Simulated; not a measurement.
**YNi2B2C: further runs on the relaxed cell**

An exercise on one series of results from a longer session: the logs are not shown, and one member is left open.

Computed with an electronic-structure code (DFT PBE, scalar-relativistic, plane waves, PAW, unless a step's input says otherwise).

1 further run of the same task is left out (set aside as unsound or not needed).

**Starting point**

It takes space group I4/mmm (No. 139, tetragonal). The conventional cell has a = 3.540 Å, b = 3.540 Å, c = 10.434 Å, α = 90.00°, β = 90.00°, γ = 90.00°. Y (site symmetry 4/mmm) is surrounded by 4 C at 2.50 Å. Around Ni (site symmetry -4m2) lie 4 B at 2.09 Å. B (site symmetry 4mm) is surrounded by 1 C at 1.49 Å and 4 Ni at 2.09 Å. C (site symmetry 4/mmm) is surrounded by 2 B at 1.49 Å.

As a file:

```cif
data_structure
_symmetry_space_group_name_H-M 'P 1'
_symmetry_Int_Tables_number 1
_cell_length_a 5.7865
_cell_length_b 5.7865
_cell_length_c 5.7865
_cell_angle_alpha 144.380
_cell_angle_beta 144.380
_cell_angle_gamma 51.259
_cell_volume 65.37
loop_
_atom_site_label
_atom_site_type_symbol
_atom_site_fract_x
_atom_site_fract_y
_atom_site_fract_z
_atom_site_occupancy
Y1 Y 0.50000 0.50000 0.00000 1
Ni1 Ni 0.75000 0.25000 0.50000 1
Ni2 Ni 0.25000 0.75000 0.50000 1
B1 B 0.14320 0.14320 0.00000 1
B2 B 0.85680 0.85680 0.00000 1
C1 C 0.00000 0.00000 0.00000 1
```

It goes back to an entry of the Materials Project.

It is the result of an earlier relaxation at this level (volume 10.89 Å³/atom; gap on the mesh: none (metal)).

The first run:

Input file input.yaml:

```yaml
crystal:
  lattice:
    - [-1.7519889843, 1.7519889843, 5.1644833541]
    - [1.7519889843, -1.7519889843, 5.1644833541]
    - [1.7519889843, 1.7519889843, -5.1644833541]
  atoms:
    - { symbol: "Y", position: [0.5, 0.5, 0.0] }
    - { symbol: Ni, position: [0.75, 0.25, 0.5] }
    - { symbol: Ni, position: [0.25, 0.75, 0.5] }
    - { symbol: B, position: [0.1432012888, 0.1432012888, 0.0] }
    - { symbol: B, position: [0.8567987112, 0.8567987112, 0.0] }
    - { symbol: C, position: [0.0, 0.0, 0.0] }
basis:
  ecutwfc: 420
kpoints:
  mp_grid: { grid: [14, 14, 14] }
hamiltonian:
  xc: pbe
scf:
  occupations: { method: gaussian, width: 0.1 }
output:
  forces: true
  stress: true
  eigenvalues: true
relax:
  adjacent_minimum: "off"
  f_tol: 0.01
  max_steps: 30
  cell: { stress_tol: 0.1, fix: [volume] }
```

The run is started by

```console
> dft run input.yaml --threads 2 --pin off --max-ram 5120MiB --backend cpu --events-out ev --progress --plain --runs-dir out
```

Among the steps run: Point at V/V0 = 0.97; Point at V/V0 = 1.03; Volume × 0.94; Point at V/V0 = 1.06; The cell scaled to 0.91 of its volume; Point at V/V0 = 1.10; The cell scaled to 0.88 of its volume.

One of the session's tables, all rows but one given; the rest of the session is left out.

It belongs to the step «Energy against volume». 

```
volume (Å³/atom)  energy above the lowest point (meV/atom)  pressure (GPa)
           9.588                                     112.0           30.75
           9.914                                      59.4           21.14
          10.241                                         ?               ?
          10.568                                       5.9            5.98
          10.895                                       0.0            0.00
          11.222                                       5.4           -5.08
          11.549                                      20.3           -9.40
          11.984                                      52.6          -14.15
```

Estimate the missing values for volume (Å³/atom) = 10.241.

Worked estimate for «energy above the lowest point (meV/atom)». A straight line through the neighbours (9.914, 59.4) and (10.568, 5.9) gives 59.4 + (5.9 − 59.4) × (10.241 − 9.914) / (10.568 − 9.914) = 32.6; a parabola fitted to 4 rows on both sides gives 24.8.

As computed: energy above the lowest point (meV/atom): 24.9; pressure (GPa): 12.95. In «energy above the lowest point (meV/atom)» the line misses by +7.7 and the parabola by -0.1.

To keep in mind: Spin polarisation is off in the runs that give these values; a magnetic solution could lie lower.

Wall-clock times with 6 atoms in the input, where recorded: PBE fixed-volume relaxation (7 runs), 69 s to 1.7 min each on 2 threads of Arm Neoverse V1; PBE cell relaxation, 1.8 min on 2 threads of Arm Neoverse V2. Each time covers all that its run computed. The hosts were shared with other jobs. The program was a development build.
